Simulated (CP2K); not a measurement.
Crystal: NiTe2 (Melonite).

```
Te Ni
1.0
     3.86100    0.00000    0.00000
    -1.93050    3.34372    0.00000
     0.00000    0.00000    5.29700
Te Ni
2 1
Direct
  0.66667 0.33333 0.75000
  0.33333 0.66667 0.25000
  0.00000 0.00000 0.00000
```

| Quantity | Value |
| --- | --- |
| Program | CP2K 2026.2 |
| Task | single point |
| Functional | PBE |
| Potentials or basis | POTENTIAL_UZH Te GTH-PBE-q6, Ni GTH-PBE-q18; TZVP-MOLOPT-PBE-GTH basis |
| Density cutoff | 8844 eV |
| k mesh | 8 × 8 × 5 |
| Occupations | fermi-dirac, width 0.05 eV |
| Spin | collinear spin, ferromagnetic start |
| Starting moments | [0.0, 0.0, 1.0] μB |

On this cell: pressure 3.1 GPa; largest force 0.169 eV/Å; net moment 0.00 μB per cell.

The same run follows on a disturbed copy (atoms moved at random, drawn with an rms of 0.05 Å):

```xyz
3
Lattice="3.8610 0.0000 0.0000 -1.9305 3.3437 0.0000 0.0000 0.0000 5.2970" Properties=species:S:1:pos:R:3 pbc="T T T"
Te    1.9515    1.1317    3.9740
Te   -0.0415    2.2363    1.3394
Ni   -0.0653    0.0196   -0.0265
```

Q: What does the disturbed cell give?

A: The energy moves by +6.8 meV/atom; pressure 3.0 GPa; largest force 0.619 eV/Å; net moment 0.00 μB per cell.

Forces in eV/Å, atoms in the order of the input:
```
Te  -0.375  0.055 -0.292
Te  -0.130  0.043 -0.021
Ni   0.506 -0.057  0.351
```

Stress tensor (GPa, compression positive):
```
 3.28 -0.51  0.71
-0.51  3.27 -0.06
 0.71 -0.06  2.57
```

The forces don't sum to zero, so they hold noise of the program's grid.

Caveats: the basis of atomic orbitals isn't converged, which shifts pressures, moduli and gaps.

Of two timed runs behind this (PBE single point; inputs of 3 atoms), the shorter took 2.4 min of wall time and the longer 3.5 min, on one thread of Arm Neoverse V2. Launch command: `OMP_NUM_THREADS=1 cp2k.psmp -i nite2_scf.inp -o nite2_scf.out`. The hosts were shared with other jobs.
